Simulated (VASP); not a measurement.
# Se (P3_221) in VASP: a series of runs, part 7 of 7

VASP 6.6.1.

## Step 98: Equation of state, PBE, 26.29 Å³/atom

The input, INCAR:

```
ADDGRID = False ; ALGO = Normal
EDIFF = 1E-4 ; ENCUT = 500
GGA = PE ; ISIF = 2
ISMEAR = 0 ; LASPH = True
LCHARG = False ; LREAL = False
LWAVE = False ; NELM = 100
PREC = Accurate ; SIGMA = 0.05
```

The input, KPOINTS:

```
k-points
0
Gamma
  9 9 7
```

The input, POSCAR:

```
Se
1.0
    4.3111753759      0.0000000000      0.0000000000
   -2.1555876880      3.7335873957      0.0000000000
    0.0000000000      0.0000000000      4.8994521372
Se
3
Direct
    0.7830000000      0.7830000000      0.5000000000
    0.0000000000      0.2170000000      0.8333333333
    0.2170000000      0.0000000000      0.1666666667
```

Run with:

```bash
> cat potpaw_PBE.64/Se/POTCAR > POTCAR
> mpirun -np 1 vasp_std > vasp.out
```

Wall time 15 s (1 thread of Intel Xeon 6975P-C (Granite Rapids), shared host); peak memory 0.21 GiB.

These settings aren't checked as converged: the numbers below hold their error.

What came out:

```yaml
Free_energy: -10.2670 eV
Pressure: 8.0 GPa
Largest_force: 1.584 eV/Å
Band_gap_on_the_k_mesh: 1.23 eV, indirect (least direct gap 1.34 eV)
```

Caveat: an odd mesh through Γ misses points on the zone boundary, where band edges often lie; forces of over 1 eV/Å show positions far from the minimum, so gaps and moduli don't describe the material at rest.

## Step 99: Equation of state, PBE, 27.91 Å³/atom

INCAR is that of step 98.

KPOINTS is that of step 98.

The input, POSCAR:

```
Se
1.0
    4.3982932996      0.0000000000      0.0000000000
   -2.1991466498      3.8090337307      0.0000000000
    0.0000000000      0.0000000000      4.9984576426
Se
3
Direct
    0.7830000000      0.7830000000      0.5000000000
    0.0000000000      0.2170000000      0.8333333333
    0.2170000000      0.0000000000      0.1666666667
```

Potentials or basis: VASP PAW PBE potentials, release 64 (Se).

Run with:

```bash
> cat potpaw_PBE.64/Se/POTCAR > POTCAR
> mpirun -np 1 vasp_std > vasp.out
```

It took 16 s on 1 thread of Intel Xeon 6975P-C (Granite Rapids), shared host; peak memory 0.21 GiB.

The run converged, but some of its settings lie outside the range that counts as converged, so its numbers aren't taken as properties of the crystal.

What came out:

```yaml
Free_energy: -10.4424 eV
Pressure: 3.7 GPa
Largest_force: 0.827 eV/Å
Band_gap_on_the_k_mesh: 1.17 eV, indirect (least direct gap 1.25 eV)
```

Caveat: an odd mesh through Γ misses points on the zone boundary, where band edges often lie.

## Step 100: Equation of state, PBE, 26.29 Å³/atom

INCAR: that of step 99 with these lines changed.

```diff
@@ -1,3 +1,3 @@
 ADDGRID = False ; ALGO = Normal
-EDIFF = 1E-4 ; ENCUT = 500
+EDIFF = 1E-6 ; ENCUT = 400
 GGA = PE ; ISIF = 2
```

The input, KPOINTS:

```
k-points
0
Gamma
  10 10 8
```

The input, POSCAR:

```
Se
1.0
    4.3111753759      0.0000000000      0.0000000000
   -2.1555876880      3.7335873957      0.0000000000
    0.0000000000      0.0000000000      4.8994521372
Se
3
Direct
    0.7830000000      0.7830000000      0.5000000000
    0.0000000000      0.2170000000      0.8333333333
    0.2170000000      0.0000000000      0.1666666667
```

Run with:

```bash
> cat potpaw_PBE.64/Se/POTCAR > POTCAR
> mpirun -np 1 vasp_std > vasp.out
```

Run time: 18 s. Hardware: 1 thread of Intel Xeon 6975P-C (Granite Rapids), shared host; peak memory 0.19 GiB.

The run converged, but some of its settings lie outside the range that counts as converged, so its numbers aren't taken as properties of the crystal.

Results:

```
Free energy            : -10.2662 eV
Pressure               : 8.0 GPa
Largest force          : 1.587 eV/Å
Band gap on the k mesh : 1.10 eV, indirect (least direct gap 1.29 eV)
```

Caveat: forces of over 1 eV/Å show positions far from the minimum, so gaps and moduli don't describe the material at rest.

## Step 101: Equation of state, PBE, 27.91 Å³/atom

INCAR is that of step 100.

KPOINTS is that of step 100.

The input, POSCAR:

```
Se
1.0
    4.3982932996      0.0000000000      0.0000000000
   -2.1991466498      3.8090337307      0.0000000000
    0.0000000000      0.0000000000      4.9984576426
Se
3
Direct
    0.7830000000      0.7830000000      0.5000000000
    0.0000000000      0.2170000000      0.8333333333
    0.2170000000      0.0000000000      0.1666666667
```

Run with:

```bash
> cat potpaw_PBE.64/Se/POTCAR > POTCAR
> mpirun -np 1 vasp_std > vasp.out
```

Wall time 24 s (1 thread of Intel Xeon 6975P-C (Granite Rapids), shared host); peak memory 0.2 GiB.

The run converged, but some of its settings lie outside the range that counts as converged, so its numbers aren't taken as properties of the crystal.

Results:

| Item | Value |
| --- | --- |
| Free energy | -10.4418 eV |
| Pressure | 3.7 GPa |
| Largest force | 0.831 eV/Å |
| Band gap on the k mesh | 1.04 eV, indirect (least direct gap 1.23 eV) |

## Step 102: Equation of state, PBE, 26.29 Å³/atom

INCAR: that of step 101 with these lines changed.

```diff
@@ -1,3 +1,3 @@
 ADDGRID = False ; ALGO = Normal
-EDIFF = 1E-6 ; ENCUT = 400
+EDIFF = 1E-6 ; ENCUT = 600
 GGA = PE ; ISIF = 2
```

The input, KPOINTS:

```
k-points
0
Gamma
  9 9 7
```

The input, POSCAR:

```
Se
1.0
    4.3111753759      0.0000000000      0.0000000000
   -2.1555876880      3.7335873957      0.0000000000
    0.0000000000      0.0000000000      4.8994521372
Se
3
Direct
    0.7830000000      0.7830000000      0.5000000000
    0.0000000000      0.2170000000      0.8333333333
    0.2170000000      0.0000000000      0.1666666667
```

Potentials or basis: VASP PAW PBE potentials, release 64 (Se).

Run with:

```bash
> cat potpaw_PBE.64/Se/POTCAR > POTCAR
> mpirun -np 1 vasp_std > vasp.out
```

It took 25 s on 1 thread of Intel Xeon 6975P-C (Granite Rapids), shared host; peak memory 0.24 GiB.

The run converged, but some of its settings lie outside the range that counts as converged, so its numbers aren't taken as properties of the crystal.

Results:

```
Free energy            : -10.2674 eV
Pressure               : 8.0 GPa
Largest force          : 1.586 eV/Å
Band gap on the k mesh : 1.23 eV, indirect (least direct gap 1.34 eV)
```

Caveat: an odd mesh through Γ misses points on the zone boundary, where band edges often lie; forces of over 1 eV/Å show positions far from the minimum, so gaps and moduli don't describe the material at rest.

## Step 103: Equation of state, PBE, 27.91 Å³/atom

INCAR is that of step 102.

KPOINTS is that of step 102.

The input, POSCAR:

```
Se
1.0
    4.3982932996      0.0000000000      0.0000000000
   -2.1991466498      3.8090337307      0.0000000000
    0.0000000000      0.0000000000      4.9984576426
Se
3
Direct
    0.7830000000      0.7830000000      0.5000000000
    0.0000000000      0.2170000000      0.8333333333
    0.2170000000      0.0000000000      0.1666666667
```

Run with:

```bash
> cat potpaw_PBE.64/Se/POTCAR > POTCAR
> mpirun -np 1 vasp_std > vasp.out
```

Wall time 24 s (1 thread of Intel Xeon 6975P-C (Granite Rapids), shared host); peak memory 0.25 GiB.

These settings aren't checked as converged: the numbers below hold their error.

What came out:

| Property | Result |
| --- | --- |
| Free energy | -10.4427 eV |
| Pressure | 3.7 GPa |
| Largest force | 0.829 eV/Å |
| Band gap on the k mesh | 1.17 eV, indirect (least direct gap 1.25 eV) |

Caveat: an odd mesh through Γ misses points on the zone boundary, where band edges often lie.

## Step 104: Equation of state, PBE, 26.29 Å³/atom

INCAR: that of step 103 with these lines changed.

```diff
@@ -1,3 +1,3 @@
 ADDGRID = False ; ALGO = Normal
-EDIFF = 1E-6 ; ENCUT = 600
+EDIFF = 1E-6 ; ENCUT = 500
 GGA = PE ; ISIF = 2
```

The input, KPOINTS:

```
k-points
0
Gamma
  10 10 8
```

The input, POSCAR:

```
Se
1.0
    4.3111753759      0.0000000000      0.0000000000
   -2.1555876880      3.7335873957      0.0000000000
    0.0000000000      0.0000000000      4.8994521372
Se
3
Direct
    0.7830000000      0.7830000000      0.5000000000
    0.0000000000      0.2170000000      0.8333333333
    0.2170000000      0.0000000000      0.1666666667
```

Run with:

```bash
> cat potpaw_PBE.64/Se/POTCAR > POTCAR
> mpirun -np 1 vasp_std > vasp.out
```

It took 23 s on 1 thread of Intel Xeon 6975P-C (Granite Rapids), shared host; peak memory 0.22 GiB.

These settings aren't checked as converged: the numbers below hold their error.

Results:

- Free energy: -10.2670 eV
- Pressure: 8.0 GPa
- Largest force: 1.586 eV/Å
- Band gap on the k mesh: 1.10 eV, indirect (least direct gap 1.29 eV)

Caveat: forces of over 1 eV/Å show positions far from the minimum, so gaps and moduli don't describe the material at rest.

## Step 105: Equation of state, PBE, 27.91 Å³/atom

INCAR is that of step 104.

KPOINTS is that of step 104.

The input, POSCAR:

```
Se
1.0
    4.3982932996      0.0000000000      0.0000000000
   -2.1991466498      3.8090337307      0.0000000000
    0.0000000000      0.0000000000      4.9984576426
Se
3
Direct
    0.7830000000      0.7830000000      0.5000000000
    0.0000000000      0.2170000000      0.8333333333
    0.2170000000      0.0000000000      0.1666666667
```

Potentials or basis: VASP PAW PBE potentials, release 64 (Se).

Run with:

```bash
> cat potpaw_PBE.64/Se/POTCAR > POTCAR
> mpirun -np 1 vasp_std > vasp.out
```

Run time: 23 s. Hardware: 1 thread of Intel Xeon 6975P-C (Granite Rapids), shared host; peak memory 0.22 GiB.

The run converged, but some of its settings lie outside the range that counts as converged, so its numbers aren't taken as properties of the crystal.

Results:

- Free energy: -10.4424 eV
- Pressure: 3.7 GPa
- Largest force: 0.830 eV/Å
- Band gap on the k mesh: 1.04 eV, indirect (least direct gap 1.23 eV)

## Step 106: Equation of state, PBE, 26.29 Å³/atom

INCAR: that of step 105 with these lines changed.

```diff
@@ -1,3 +1,3 @@
 ADDGRID = False ; ALGO = Normal
-EDIFF = 1E-6 ; ENCUT = 500
+EDIFF = 1E-6 ; ENCUT = 600
 GGA = PE ; ISIF = 2
```

KPOINTS is that of step 105.

The input, POSCAR:

```
Se
1.0
    4.3111753759      0.0000000000      0.0000000000
   -2.1555876880      3.7335873957      0.0000000000
    0.0000000000      0.0000000000      4.8994521372
Se
3
Direct
    0.7830000000      0.7830000000      0.5000000000
    0.0000000000      0.2170000000      0.8333333333
    0.2170000000      0.0000000000      0.1666666667
```

Run with:

```bash
> cat potpaw_PBE.64/Se/POTCAR > POTCAR
> mpirun -np 1 vasp_std > vasp.out
```

It took 31 s on 1 thread of Intel Xeon 6975P-C (Granite Rapids), shared host; peak memory 0.27 GiB.

The run converged, but some of its settings lie outside the range that counts as converged, so its numbers aren't taken as properties of the crystal.

What came out:

| Quantity | Value |
| --- | --- |
| Free energy | -10.2673 eV |
| Pressure | 8.0 GPa |
| Largest force | 1.586 eV/Å |
| Band gap on the k mesh | 1.10 eV, indirect (least direct gap 1.29 eV) |

Caveat: forces of over 1 eV/Å show positions far from the minimum, so gaps and moduli don't describe the material at rest.

## Step 107: Equation of state, PBE, 27.91 Å³/atom

INCAR is that of step 106.

KPOINTS is that of step 106.

The input, POSCAR:

```
Se
1.0
    4.3982932996      0.0000000000      0.0000000000
   -2.1991466498      3.8090337307      0.0000000000
    0.0000000000      0.0000000000      4.9984576426
Se
3
Direct
    0.7830000000      0.7830000000      0.5000000000
    0.0000000000      0.2170000000      0.8333333333
    0.2170000000      0.0000000000      0.1666666667
```

Run with:

```bash
> cat potpaw_PBE.64/Se/POTCAR > POTCAR
> mpirun -np 1 vasp_std > vasp.out
```

Wall time 32 s (1 thread of Intel Xeon 6975P-C (Granite Rapids), shared host); peak memory 0.27 GiB.

These settings aren't checked as converged: the numbers below hold their error.

Results:

```yaml
Free_energy: -10.4427 eV
Pressure: 3.7 GPa
Largest_force: 0.829 eV/Å
Band_gap_on_the_k_mesh: 1.04 eV, indirect (least direct gap 1.23 eV)
```

## Step 108: Equation of state, PBE, 26.29 Å³/atom

INCAR: that of step 107 with these lines changed.

```diff
@@ -1,3 +1,3 @@
 ADDGRID = False ; ALGO = Normal
-EDIFF = 1E-6 ; ENCUT = 600
+EDIFF = 1E-6 ; ENCUT = 900
 GGA = PE ; ISIF = 2
```

The input, KPOINTS:

```
k-points
0
Gamma
  9 9 7
```

The input, POSCAR:

```
Se
1.0
    4.3111753759      0.0000000000      0.0000000000
   -2.1555876880      3.7335873957      0.0000000000
    0.0000000000      0.0000000000      4.8994521372
Se
3
Direct
    0.7830000000      0.7830000000      0.5000000000
    0.0000000000      0.2170000000      0.8333333333
    0.2170000000      0.0000000000      0.1666666667
```

Potentials or basis: VASP PAW PBE potentials, release 64 (Se).

Run with:

```bash
> cat potpaw_PBE.64/Se/POTCAR > POTCAR
> mpirun -np 1 vasp_std > vasp.out
```

Run time: 50 s. Hardware: 1 thread of Intel Xeon 6975P-C (Granite Rapids), shared host; peak memory 0.34 GiB.

The run converged, but some of its settings lie outside the range that counts as converged, so its numbers aren't taken as properties of the crystal.

Results:

- Free energy: -10.2677 eV
- Pressure: 8.0 GPa
- Largest force: 1.585 eV/Å
- Band gap on the k mesh: 1.23 eV, indirect (least direct gap 1.34 eV)

Caveat: an odd mesh through Γ misses points on the zone boundary, where band edges often lie; forces of over 1 eV/Å show positions far from the minimum, so gaps and moduli don't describe the material at rest.

## Step 109: Equation of state, PBE, 27.91 Å³/atom

INCAR is that of step 108.

KPOINTS is that of step 108.

The input, POSCAR:

```
Se
1.0
    4.3982932996      0.0000000000      0.0000000000
   -2.1991466498      3.8090337307      0.0000000000
    0.0000000000      0.0000000000      4.9984576426
Se
3
Direct
    0.7830000000      0.7830000000      0.5000000000
    0.0000000000      0.2170000000      0.8333333333
    0.2170000000      0.0000000000      0.1666666667
```

Run with:

```bash
> cat potpaw_PBE.64/Se/POTCAR > POTCAR
> mpirun -np 1 vasp_std > vasp.out
```

Wall time 60 s (1 thread of Intel Xeon 6975P-C (Granite Rapids), shared host); peak memory 0.4 GiB.

The run converged, but some of its settings lie outside the range that counts as converged, so its numbers aren't taken as properties of the crystal.

Results:

- Free energy: -10.4429 eV
- Pressure: 3.7 GPa
- Largest force: 0.828 eV/Å
- Band gap on the k mesh: 1.17 eV, indirect (least direct gap 1.25 eV)

Caveat: an odd mesh through Γ misses points on the zone boundary, where band edges often lie.

## Step 110: The reference run

An earlier run on the cell as given: functional PBE; potentials or basis VASP PAW PBE potentials, release 64 (Se); cutoff 520 eV; k mesh 7 × 7 × 6; occupations fermi-dirac, width 0.05 eV; no spin polarisation.

- Pressure: 5.7 GPa
- Largest force: 1.188 eV/Å
- Band gap on the k mesh: 1.16 eV, indirect (least direct gap 1.38 eV)
